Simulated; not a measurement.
**TiTe: pressure against volume**

One table from this session's results is given with a row withheld; the runs are named, their logs left out.

Computed with an electronic-structure code (DFT PBE, scalar-relativistic, unless a step's input says otherwise).

### Starting point

It takes space group P6_3/mmc (No. 194, hexagonal). Conventional cell: a = 3.671 Å, b = 3.671 Å, c = 7.302 Å, α = 90.00°, β = 90.00°, γ = 120.00°. Ti (site symmetry -3m) has 6 Te at 2.80 Å as nearest neighbours. Te (site symmetry -6m2) is surrounded by 6 Ti at 2.80 Å.

As a file:

```xyz
4
Lattice="3.6709 0.0000 0.0000 -1.8355 3.1791 0.0000 0.0000 0.0000 7.3021" Properties=species:S:1:pos:R:3 pbc="T T T"
Ti    0.0000    0.0000    3.6510
Ti    0.0000    0.0000    0.0000
Te    1.8355    1.0597    1.8255
Te    0.0000    2.1194    5.4765
```

Atoms are numbered in the order of the input: Ti1, Ti2, Te3, Te4.

Set-up of the first run:

Contents of input.yaml:

```yaml
crystal:
  lattice:
    - [3.5966102037, 0.0, 0.0]
    - [-1.7983051019, 3.1147558039, 0.0]
    - [0.0, 0.0, 7.1542577197]
  atoms:
    - { symbol: Ti, position: [0.0, 0.0, 0.5] }
    - { symbol: Ti, position: [0.0, 0.0, 0.0] }
    - { symbol: Te, position: [0.6666666667, 0.3333333333, 0.25] }
    - { symbol: Te, position: [0.3333333333, 0.6666666667, 0.75] }
kpoints:
  mp_grid: { grid: [10, 10, 5] }
scf:
  occupations: { method: fermi_dirac, width: 0.03 }
hamiltonian:
  xc: pbe
  pseudopotentials: { kind: all_electron, lapw: { basis_error: 0.001 } }
output:
  forces: true
  stress: true
  eigenvalues: true
```

Launch:

```console
> dft run input.yaml --threads 1 --pin off --max-ram 4096MiB --backend cpu --events-out ev --progress --plain --runs-dir out
```

Steps of the session up to this table: Volume × 0.9405, LAPW; Volume × 0.9405, PAW; Volume × 0.9405, crystal datasets; Volume × 0.98, LAPW; Volume × 0.98, PAW; Volume × 1.02, LAPW; Volume × 1.02, PAW; Volume × 1.06, LAPW; Volume × 1.06, PAW; Volume × 1.06, crystal datasets.

One table of the session follows, with a row left open; its other results are not shown here.

```
          method  volume (Å³/atom)  F above the lowest (meV/atom)
            LAPW            20.037                           22.9
            LAPW            20.878                            0.9
            LAPW            21.730                            0.0
            LAPW            22.582                           16.3
             PAW            20.037                              ?
             PAW            20.878                            0.9
             PAW            21.730                            0.0
             PAW            22.582                           16.3
crystal datasets            20.037                              –
crystal datasets            22.582                              –
```

Q: Estimate the row for PAW, 20.037 from the others.

The run gave: F above the lowest (meV/atom): 23.0. In the column «F above the lowest (meV/atom)» it is the highest.

Caveats from the session: Shape and positions are held, so a fully relaxed modulus can be lower. Spin-orbit coupling is left out, though the cell holds Te; in elements this heavy it can shift bands and gaps by tenths of an eV. Warnings in the runs' records: gradients without spin orbit, crystal datasets made.

Cost: 10 timed runs behind this (inputs of 4 atoms) took 17 to 80 s of wall time each (median 68 s), on one thread of Intel Xeon at 2.5 GHz (Skylake/Cascade Lake). The hosts were shared, and the program was a development build.
